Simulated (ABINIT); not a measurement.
# Mg5Se (Cm) in ABINIT: a series of runs

Aim: see how the results for Mg5Se move with the level of theory and the settings. Levels: PBEsol, LDA. Tasks: band structure.

Program: ABINIT 10.8.3 (patched build). These are calculated values, not measurements. Logs are shortened: lines on timing, memory, paths and dates and some standing lists are left out, and cuts for length are marked. The log counts tension as positive stress, the text compression.

### 1 Starting point

The structure is monoclinic, space group Cm (No. 8). Conventional cell: a = 10.841 Å, b = 3.441 Å, c = 7.921 Å, α = 90.00°, β = 107.57°, γ = 90.00°. Se (site symmetry m) has 6 Mg at 2.69 to 2.80 Å as nearest neighbours. Mg (site symmetry m) is surrounded by 2 Se at 2.80 Å. Around Mg (site symmetry m) lie 2 Se at 2.69 Å and 1 Mg at 3.05 Å. Around Mg (site symmetry m) lie 12 Mg at 3.05 to 3.44 Å. Mg (site symmetry m) is surrounded by 11 Mg at 3.17 to 3.44 Å. Mg (site symmetry m) has 2 Se at 2.76 Å as nearest neighbours.

The cell comes from a database or a generator and needn't be the stable form of this composition.

### 2 Band structure, PBEsol

run.abi reads:

```
# Datasets: ground state, then fixed potential
ndtset 2

# Pseudopotentials
pp_dirpath "./"
pseudos "Se.GGA_PBE-JTH.xml, Mg.GGA_PBE-JTH.xml"

# Structure
acell 5.6869706243 5.6869706243 7.9207643595 Angstrom
rprim
     0.9531380340    -0.3025357635     0.0000000000
     0.9531380340     0.3025357635     0.0000000000
    -0.3018000399     0.0000000000     0.9533712477
ntypat 2
znucl 34 12
natom 6
typat 1 2 2 2 2 2
xred
     0.5832330000     0.5832330000     0.7035260000
     0.2795880000     0.2795880000     0.6729880000
     0.9501300000     0.9501300000     0.4543990000
     0.6568750000     0.6568750000     0.2916700000
     0.3396450000     0.3396450000     0.1046700000
     0.0238620000     0.0238620000     0.9394140000
chkprim 0
chksymtnons 0
tolsym 1.0e-6

# Plane-wave basis
ecut 19.0
pawecutdg 38.0
pawxcdev 0

# Exchange and correlation
ixc -116133

# Bands and occupations
occopt 3
tsmear 0.05 eV

# SCF cycle
nstep 100

# Output
iomode 3
prtwf 0
prteig 0
prtebands 0
prtden1 1

# Dataset 1
kptopt1 1
ngkpt1 8 8 4
nshiftk1 1
shiftk1 0.0 0.0 0.0
nband1 34
tolvrs1 1.0e-9

# Dataset 2: bands along G-Y-L-I
iscf2 -2
getden2 1
nband2 40
nbdbuf2 4
tolwfr2 1.0e-11
kptopt2 -3
ndivsm2 6
prteig2 1
prtvol2 -3
kptbounds2
     0.0000000000     0.0000000000     0.0000000000
     0.5000000000     0.5000000000    -1.0000000000
     0.5000000000     0.5000000000    -0.5000000000
     0.7337352516     0.2662647484    -0.5000000000
```

Potentials or basis: JTH PAW PBE v2.0.

Run with:

```bash
$ mpirun --bind-to none -np 4 abinit run.abi > log 2>&1
```

run.abo:

```text
.Version 10.8.3 of ABINIT
 DATASET    1 : space group Cm (#  8); Bravais mC (1-face-center monocl.)
================================================================================
 Values of the parameters that define the memory need for DATASET  1.
     intxc =       0    ionmov =       0      iscf =      17    lmnmax =       8
     lnmax =       4     mgfft =      60  mpssoang =       2    mqgrid =    3960
     natom =       6  nloc_mem =       2    nspden =       1   nspinor =       1
    nsppol =       1      nsym =       2    n1xccc =       1    ntypat =       2
    occopt =       3   xclevel =       2
       mpw =        3788          nfft =      121500          nkpt =          78
Pmy_natom=         2
 PAW method is used; the additional fine FFT grid is defined by:
   mgfftf=        90    nfftf =    324000
================================================================================
================================================================================

 DATASET    2 : space group Cm (#  8); Bravais mC (1-face-center monocl.)
================================================================================
 Values of the parameters that define the memory need for DATASET  2.
     intxc =       0    ionmov =       0      iscf =      -2    lmnmax =       8
     lnmax =       4     mgfft =      60  mpssoang =       2    mqgrid =    3960
     natom =       6  nloc_mem =       2    nspden =       1   nspinor =       1
    nsppol =       1      nsym =       2    n1xccc =       1    ntypat =       2
    occopt =       3   xclevel =       2
       mpw =        3784          nfft =      121500          nkpt =          32
Pmy_natom=         2
 PAW method is used; the additional fine FFT grid is defined by:
   mgfftf=        90    nfftf =    324000
================================================================================
================================================================================

--------------------------------------------------------------------------------
------------- Echo of variables that govern the present computation ------------
--------------------------------------------------------------------------------
 -outvars: echo values of preprocessed input variables --------
            acell      1.0746816966E+01  1.0746816966E+01  1.4968075347E+01 Bohr
              amu      7.89600000E+01  2.43050000E+01
          chkprim           0
      chksymtnons           0
             ecut      1.90000000E+01 Hartree
           getden1          0
           getden2          1
             iscf1         17
             iscf2         -2
              ixc     -116133
           jdtset        1    2
           kptopt1          1
           kptopt2         -3
         kptrlatt        8    0    0      0    8    0      0    0    4
          kptrlen1     5.20207436E+01
          kptrlen2     3.00000000E+01
            natom           6
            nband1         34
            nband2         40
           nbdbuf1          0
           nbdbuf2          4
           ndtset           2
           ndivsm1          0
           ndivsm2          6
            ngfft          45      45      60
          ngfftdg          60      60      90
             nkpt1         78
             nkpt2         32
            nstep         100
             nsym           2
           ntypat           2
           occopt           3
        pawecutdg      3.80000000E+01 Hartree
         pawxcdev           0
        prtebands           0
           prteig1          0
           prteig2          1
           prtvol1          0
           prtvol2         -3
            prtwf           0
            rprim      9.5313803400E-01 -3.0253576350E-01  0.0000000000E+00
                       9.5313803400E-01  3.0253576350E-01  0.0000000000E+00
                      -3.0180003990E-01  0.0000000000E+00  9.5337124770E-01
           shiftk1     0.00000000E+00  0.00000000E+00  0.00000000E+00
           shiftk2     5.00000000E-01  5.00000000E-01  5.00000000E-01
[... 715 lines left out ...]
 -1.4334E+00 -1.4329E+00 -1.4317E+00 -1.4317E+00 -1.4310E+00 -1.4309E+00
 -1.4307E+00 -1.4303E+00 -3.3955E-01 -7.7492E-02 -1.3478E-02 -9.7309E-04
  5.7805E-02  7.2399E-02  9.2471E-02  1.2184E-01  1.3793E-01  1.6215E-01
  1.9827E-01  2.1694E-01  2.4124E-01  2.5864E-01  2.7153E-01  2.8176E-01
  2.9777E-01  3.1396E-01  3.3030E-01  3.6195E-01

--- !ResultsGS
iteration_state: {dtset: 2, }
comment   : Summary of ground state results
lattice_vectors:
- [ 10.2432000,  -3.2512965,   0.0000000, ]
- [ 10.2432000,   3.2512965,   0.0000000, ]
- [ -4.5173657,   0.0000000,  14.2701327, ]
lattice_lengths: [  10.74682,   10.74682,   14.96808, ]
lattice_angles: [106.718, 106.718,  35.220, ] # degrees, (23, 13, 12)
lattice_volume:   9.5049587E+02
convergence: {deltae:  0.000E+00, res2:  0.000E+00, residm:  9.988E-12, diffor:  0.000E+00, }
etotal    :  -3.26824957E+02
entropy   :   0.00000000E+00
fermie    :   1.36460520E-01
cartesian_stress_tensor: null
pressure_GPa: null
xred      :
- [  5.8323E-01,   5.8323E-01,   7.0353E-01, Se]
- [  2.7959E-01,   2.7959E-01,   6.7299E-01, Mg]
- [  9.5013E-01,   9.5013E-01,   4.5440E-01, Mg]
- [  6.5687E-01,   6.5687E-01,   2.9167E-01, Mg]
- [  3.3964E-01,   3.3964E-01,   1.0467E-01, Mg]
- [  2.3862E-02,   2.3862E-02,   9.3941E-01, Mg]
cartesian_forces: null
force_length_stats: {min: null, max: null, mean: null, }
...

 Integrated electronic density in atomic spheres:
 ------------------------------------------------
 Atom  Sphere_radius  Integrated_density
    1        2.21132          4.00595935
    2        1.90158          8.19121651
    3        1.90158          8.20956756
    4        1.90158          8.19962142
    5        1.90158          8.20582827
    6        1.90158          8.20361464

================================================================================

 ----iterations are completed or convergence reached----

 Mean square residual over all n,k,spin=   55.152E-13; max=  99.877E-13
 reduced coordinates (array xred) for    6 atoms
       0.583233000000      0.583233000000      0.703526000000
       0.279588000000      0.279588000000      0.672988000000
       0.950130000000      0.950130000000      0.454399000000
       0.656875000000      0.656875000000      0.291670000000
       0.339645000000      0.339645000000      0.104670000000
       0.023862000000      0.023862000000      0.939414000000

 cartesian coordinates (angstrom) at end:
    1      4.64102186941653     0.00000000000000     5.31262663876249
    2      1.42222654953592     0.00000000000000     5.08202109995578
    3      9.21406361998321    -0.00000000000000     3.43136178624107
    4      6.42390649213008     0.00000000000000     2.20252529647498
    5      3.43185743363501    -0.00000000000000     0.79040807344614
    6     -1.98697053952516    -0.00000000000000     7.09391812275086
 length scales= 10.746816966010 10.746816966010 14.968075347306 bohr
              =  5.686970624300  5.686970624300  7.920764359500 angstroms
 Eigenvalues (hartree) for nkpt=  32  k points:
 kpt#   1, nband= 40, wtk=  1.00000, kpt=  0.0000  0.0000  0.0000 (reduced coord)
  -2.65588   -2.64925   -2.64815   -2.64622   -2.64559   -1.44136   -1.44084   -1.44073
  -1.43444   -1.43433   -1.43432   -1.43349   -1.43344   -1.43295   -1.43168   -1.43147
  -1.43111   -1.43074   -1.43051   -1.43029   -0.37148   -0.07278   -0.06269   -0.02909
   0.03915    0.07390    0.09240    0.10824    0.14148    0.20798    0.23879    0.26420
   0.27188    0.29199    0.30735    0.36560    0.39535    0.39816    0.40131    0.43652
 kpt#   2, nband= 40, wtk=  1.00000, kpt=  0.0385  0.0385 -0.0769 (reduced coord)
  -2.65588   -2.64925   -2.64815   -2.64622   -2.64559   -1.44136   -1.44084   -1.44073
  -1.43444   -1.43433   -1.43432   -1.43349   -1.43344   -1.43295   -1.43168   -1.43147
  -1.43111   -1.43074   -1.43051   -1.43029   -0.37146   -0.07581   -0.05877   -0.03008
   0.03965    0.07157    0.09239    0.11170    0.14033    0.20745    0.23893    0.25350
   0.27280    0.30044    0.31470    0.36615    0.38985    0.39571    0.41067    0.42820
 kpt#   3, nband= 40, wtk=  1.00000, kpt=  0.0769  0.0769 -0.1538 (reduced coord)
  -2.65588   -2.64925   -2.64815   -2.64622   -2.64559   -1.44136   -1.44084   -1.44073
  -1.43444   -1.43433   -1.43432   -1.43349   -1.43344   -1.43295   -1.43168   -1.43147
  -1.43111   -1.43074   -1.43051   -1.43029   -0.37138   -0.08032   -0.05212   -0.03221
   0.04017    0.06818    0.09234    0.11550    0.14111    0.20553    0.23271    0.24218
[... 161 lines left out ...]
   0.04281    0.06531    0.09727    0.12567    0.13932    0.16953    0.20590    0.24369
   0.25798    0.26379    0.28552    0.30191    0.30987    0.32781    0.33603    0.35052
 kpt#  31, nband= 40, wtk=  1.00000, kpt=  0.7143  0.2857 -0.5000 (reduced coord)
  -2.65587   -2.64924   -2.64814   -2.64621   -2.64558   -1.44133   -1.44097   -1.44082
  -1.43458   -1.43441   -1.43430   -1.43375   -1.43340   -1.43291   -1.43169   -1.43167
  -1.43102   -1.43086   -1.43066   -1.43029   -0.34095   -0.07275   -0.02139   -0.00359
   0.05688    0.06422    0.09082    0.12973    0.13995    0.15697    0.20109    0.23361
   0.24989    0.26512    0.27708    0.28661    0.30476    0.32272    0.32766    0.35082
 kpt#  32, nband= 40, wtk=  1.00000, kpt=  0.7337  0.2663 -0.5000 (reduced coord)
  -2.65587   -2.64924   -2.64814   -2.64621   -2.64558   -1.44133   -1.44098   -1.44081
  -1.43459   -1.43441   -1.43430   -1.43376   -1.43340   -1.43291   -1.43170   -1.43167
  -1.43102   -1.43087   -1.43066   -1.43029   -0.33955   -0.07749   -0.01348   -0.00097
   0.05780    0.07240    0.09247    0.12184    0.13793    0.16215    0.19827    0.21694
   0.24124    0.25864    0.27153    0.28176    0.29777    0.31396    0.33030    0.36195

== END DATASET(S) ==============================================================
================================================================================

 -outvars: echo values of variables after computation  --------
            acell      1.0746816966E+01  1.0746816966E+01  1.4968075347E+01 Bohr
           etotal1    -3.2682495724E+02
            fcart1     4.9340884841E-04  3.6117781211E-20 -5.1735243743E-05
                      -1.0716991150E-03  2.7215531038E-20 -1.4272716356E-04
                       8.7164743638E-04  2.4626973998E-21  2.0482833474E-03
                      -2.3851231498E-04 -8.7624337856E-21  9.0218724815E-04
                      -2.1089371148E-04 -3.9873418313E-20 -7.8979988225E-04
                       1.5604885664E-04 -1.7160157551E-20 -1.9662083060E-03
            rprim      9.5313803400E-01 -3.0253576350E-01  0.0000000000E+00
                       9.5313803400E-01  3.0253576350E-01  0.0000000000E+00
                      -3.0180003990E-01  0.0000000000E+00  9.5337124770E-01
           strten1     6.1125932284E-05  2.1143910665E-05  4.9311728069E-05
                       0.0000000000E+00 -7.2588299909E-06  0.0000000000E+00
           xangst      4.6410218694E+00  5.6959483102E-17  5.3126266388E+00
                       1.4222265495E+00  2.9912677231E-18  5.0820211000E+00
                       9.2140636200E+00 -1.6011555325E-17  3.4313617862E+00
                       6.4239064921E+00  4.4218870654E-17  2.2025252965E+00
                       3.4318574336E+00 -5.0574059516E-17  7.9040807345E-01
                      -1.9869705395E+00 -2.2393267546E-18  7.0939181228E+00
             xred      5.8323300000E-01  5.8323300000E-01  7.0352600000E-01
                       2.7958800000E-01  2.7958800000E-01  6.7298800000E-01
                       9.5013000000E-01  9.5013000000E-01  4.5439900000E-01
                       6.5687500000E-01  6.5687500000E-01  2.9167000000E-01
                       3.3964500000E-01  3.3964500000E-01  1.0467000000E-01
                       2.3862000000E-02  2.3862000000E-02  9.3941400000E-01
 Calculation completed.
```

Wall time 91 s (4 MPI ranks of AMD EPYC 9R45 (Zen 5), shared host); peak memory 0.88 GiB.

What came out:

* Free energy: -8893.3601 eV
* Pressure: -1.3 GPa
* Largest force: 0.114 eV/Å
* Band gap on the k mesh: none (metal or under the smearing width)
* Valence electrons inside the program's atomic spheres: Se 4.01; Mg 8.19, 8.21, 8.20

Forces on the atoms (eV/Å):
```
Se   0.025  0.000 -0.003
Mg  -0.055  0.000 -0.007
Mg   0.045  0.000  0.105
Mg  -0.012  0.000  0.046
Mg  -0.011  0.000 -0.041
Mg   0.008  0.000 -0.101
```

Levels at the corners of the path, in eV from the Fermi level:
```csv
point,band 26,band 27,band 28,band 29,band 30,band 31
Γ,-1.70,-1.20,-0.77,0.14,1.95,2.78
Y,-2.11,-1.23,-0.34,1.20,1.87,3.24
L,-2.10,-1.23,-0.52,1.16,1.79,3.09
I,-1.74,-1.20,-0.40,0.04,0.70,1.68
```

Caveat: the PAW data sets were made with another functional, which shifts forces and pressure a little.

### 3 Band structure, LDA

run.abi, as its differences from that of step 2:

```diff
@@ -5,3 +5,3 @@
 pp_dirpath "./"
-pseudos "Se.GGA_PBE-JTH.xml, Mg.GGA_PBE-JTH.xml"
+pseudos "Se.LDA_PW-JTH.xml, Mg.LDA_PW-JTH.xml"
 
@@ -31,6 +31,5 @@
 pawecutdg 38.0
-pawxcdev 0
 
 # Exchange and correlation
-ixc -116133
+ixc 7
```

Potentials or basis: JTH PAW LDA v2.0.

Run with:

```bash
$ mpirun --bind-to none -np 4 abinit run.abi > log 2>&1
```

Run time: 81 s. Hardware: 4 MPI ranks of AMD EPYC 9R45 (Zen 5), shared host; peak memory 0.72 GiB.

Results (log left out):

```yaml
Free_energy: -8902.6175 eV
Pressure: -2.6 GPa
Largest_force: 0.166 eV/Å
Band_gap_on_the_k_mesh: none (metal or under the smearing width)
Valence_electrons_inside_the_program's_atomic_spheres: Se 4.02; Mg 8.20, 8.22, 8.21
```

Forces on the atoms (eV/Å):
```
Se  -0.002  0.000 -0.031
Mg  -0.111  0.000  0.002
Mg   0.058  0.000  0.155
Mg   0.007  0.000  0.038
Mg   0.009  0.000 -0.024
Mg   0.039  0.000 -0.140
```

Stress tensor (GPa, compression positive):
```
-3.12  0.00  0.18
 0.00 -1.85  0.00
 0.18  0.00 -2.81
```

Levels at the corners of the path, in eV from the Fermi level:
```csv
point,band 24,band 25,band 26,band 27,band 28,band 29,band 30,band 31,band 32,band 33
Γ,-4.48,-2.65,-1.69,-1.19,-0.79,0.15,1.95,2.75,3.47,3.68
Y,-4.40,-3.33,-2.10,-1.22,-0.34,1.20,1.81,3.24,4.30,4.83
L,-4.43,-3.12,-2.10,-1.22,-0.51,1.15,1.77,3.07,4.34,4.88
I,-3.71,-2.14,-1.74,-1.21,-0.38,0.02,0.70,1.68,2.19,2.87
```
